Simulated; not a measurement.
## Sn as a substitutional atom in several crystals

Calculated with a plane-wave PAW code (scalar-relativistic, PAW set soft_2), not measured. Atoms are relaxed in small periodic supercells at the host's cell. Formation energies are those of the neutral defect, with atoms from and to the elements' standard states and no corrections; they are left out where an element with a U changes, an open 4f shell is known to end too high at times, atoms moved far or the cell holds a carrier in a band. Distances are those to the atoms of the nearest element, out to 1.25 times the shortest (mean and range); atoms of other elements can lie among them. They are left out where the atom moved off its site or the cell is too small to hold the shell. Moments under 0.05 μB aren't shown.

```csv
host,gap of the host (eV),method,host atoms,formation energy (eV),"nearest element, host → defect (Å)",notes
"SiO2 (group 122), on Si",5.8,PBEsol,24,4.90,4 O: 1.62 → 1.93,a
"SiO2 (group 122), on Si",5.7,PBE,48,4.72,4 O: 1.63 → 1.95,a
"HfSiO4 (group 141), on Hf",5.4,PBEsol,36,6.49,8 O: 2.18 (2.11 to 2.25) → 2.19 (2.12 to 2.27),a
"HfSiO4 (group 141), on Hf",5.3,PBE,36,6.56,8 O: 2.21 (2.14 to 2.28) → 2.22 (2.14 to 2.29),a
"ZrSiO4 (group 141), on Zr",4.7,PBEsol,36,6.39,8 O: 2.20 (2.13 to 2.26) → 2.20 (2.13 to 2.27),a
"ZrSiO4 (group 141), on Zr",4.6,PBE,36,6.45,8 O: 2.22 (2.15 to 2.28) → 2.22 (2.15 to 2.29),a
"HfO2 (group 14), on Hf",4.0,PBE,24,6.00,7 O: 2.16 (2.05 to 2.27) → 2.17 (2.05 to 2.41),b
"HfO2 (group 14), on Hf",4.0,PBEsol,24,5.98,7 O: 2.14 (2.04 to 2.23) → 2.14 (2.04 to 2.32),b
```

Notes: a, atoms kept the symmetry of the start, so a distorted state could lie lower; b, one start alone.

Among the PBEsol rows the formation energy rises in the order SiO2 (group 122), on Si (4.90), HfO2 (group 14), on Hf (5.98), ZrSiO4 (group 141), on Zr (6.39), HfSiO4 (group 141), on Hf (6.49).

Caveats: small cells.

Run times: 34 of the runs behind this (inputs of 6 to 48 atoms) took 1.2 to 74 s of wall time each (median 11 s), on 8 threads of various Arm Neoverse and Intel Xeon processors. For example: PBE single point (4 runs, 24 to 48 atoms), 1.7 to 9.2 s each; PBE cell relaxation (6 runs, 6 to 12 atoms), 4.9 to 19 s each; PBE relaxation (4 runs, 24 to 48 atoms), 14 to 74 s each; PBEsol cell relaxation (4 runs, 6 to 12 atoms), 6.7 to 44 s each. The times give a sense of scale, and aren't a controlled comparison. The machines were shared with other jobs. The program was a development build.
